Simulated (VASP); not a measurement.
# LiBe: single point with PBEsol

The system is LiBe.

```
Li Be
1.0
     3.04321    0.00000    0.00000
     0.00000    3.04321    0.00000
     0.00000    0.00000    3.04321
Li Be
1 1
Direct
  0.00000 0.00000 0.00000
  0.50000 0.50000 0.50000
```

The cell comes from a database or a generator and needn't be the stable form of this composition.

The cell isn't the ideal one: Mg replaced by Be, lengths x 0.900, strained and moved within the space group.

```json
{
  "Program": "VASP 6.6.1",
  "Task": "single point",
  "Functional": "PBEsol",
  "Potentials or basis": "VASP PAW PBE potentials, release 64 (Li_sv, Be)",
  "Cutoff": "520 eV",
  "k mesh": "6 × 6 × 6",
  "Occupations": "gaussian, width 0.1 eV",
  "Spin": "no spin polarisation"
}
```

The band gap on the k mesh is none (metal or under the smearing width).

Levels at points of the mesh, in eV from the Fermi level:
| k point | band 1 | band 2 | band 3 | band 4 | band 5 | band 6 | band 7 |
| --- | --- | --- | --- | --- | --- | --- | --- |
| (0.00, 0.00, 0.00) | -44.53 | -6.01 | 5.11 | 5.11 | 5.11 | 9.35 | 9.35 |
| (0.50, 0.00, 0.00) | -44.52 | -3.59 | -2.13 | 7.34 | 7.34 | 11.05 | 11.05 |
| (0.50, 0.50, 0.00) | -44.51 | -0.91 | -0.91 | 0.47 | 4.87 | 8.71 | 13.41 |
| (0.50, 0.50, 0.50) | -44.51 | 1.98 | 1.98 | 1.98 | 4.38 | 4.38 | 4.38 |

It took 3.2 s on 1 thread of AMD EPYC 9R45 (Zen 5), on a shared host, peak memory 0.1 GiB.
